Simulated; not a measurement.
A run of the program:

input.yaml

```yaml
crystal:
  lattice:
    - [-1.6600964644, 1.6600964644, 4.0931896642]
    - [1.6600964644, -1.6600964644, 4.0931896642]
    - [1.6600964644, 1.6600964644, -4.0931896642]
  atoms:
    - { symbol: Mo, position: [0.0, 0.0, 0.0] }
    - { symbol: Ge, position: [0.33832571, 0.33832571, 0.0] }
    - { symbol: Ge, position: [0.66167429, 0.66167429, 0.0] }
hamiltonian:
  xc: pbe
  pseudopotentials: { kind: paw }
kpoints:
  mp_grid: { grid: [10, 10, 10] }
scf:
  occupations: { method: fermi_dirac, width: 0.05 }
phonons:
  method: dfpt
```

Potentials or basis: built-in PAW.

Launch:

```bash
$ dft run input.yaml --threads 2 --pin off --max-ram 5632MiB --backend cpu --events-out ev --progress --plain --runs-dir out
```

Hardware: 2 threads of Intel(R) Xeon(R) Processor @ 2.70GHz (shared host).

**Question.** Estimate the wall time of this run.

**Answer.** It took 74 s on 2 threads of Intel(R) Xeon(R) Processor @ 2.70GHz, with other jobs on the host, peak memory 0.95 GiB. Counts: scf iterations 9, plane waves 897, k points 171, bands 26.
